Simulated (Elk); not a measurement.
## HfB: equation of state with PBE

HfB:

```
Hf B
1.0
     0.00000    2.31000    2.31000
     2.31000    0.00000    2.31000
     2.31000    2.31000    0.00000
Hf B
1 1
Direct
  0.50000 0.50000 0.50000
  0.00000 0.00000 0.00000
```

| Quantity | Value |
| --- | --- |
| Program | Elk 11.2.3 (patched build) |
| Task | equation of state |
| Functional | PBE |
| Potentials or basis | APW+lo converged |
| rgkmax | 10 |
| k mesh | 10 × 10 × 10 |
| Occupations | fermi-dirac, width 0.05 eV |
| Spin | no spin polarisation |
| Muffin-tin radii | B 1.59, Hf 2.48 bohr |
| gmaxvr | 20 |
| lmaxapw | 10 |
| lmaxo | 8 |
| nrmtscf | 1.5 |
| nxlo | 2 |
| lorbcnd | yes |
| nempty | 8 |
| epspot | 1e-06 |
| epsengy | 1e-05 |
| maxscl | 120 |
| tforce | yes |

* Equilibrium volume: 14.13 Å³/atom (rough: see the caveat)
* Bulk modulus: 167 GPa (rough)

Energy against volume, from the lowest point:
```tsv
volume (Å³/atom)	energy (meV/atom)
11.587	280.70
11.833	211.42
12.080	152.22
12.326	102.22
12.573	60.64
12.819	26.79
13.066	0.00
```

All runs of the series together: 2.9 min on 4 threads of AMD EPYC 9R14 (Zen 4), on a shared host.

Caveat: the minimum lies near or beyond the end of the volumes run. The run has no spin-orbit coupling, so splittings on Hf are missing.
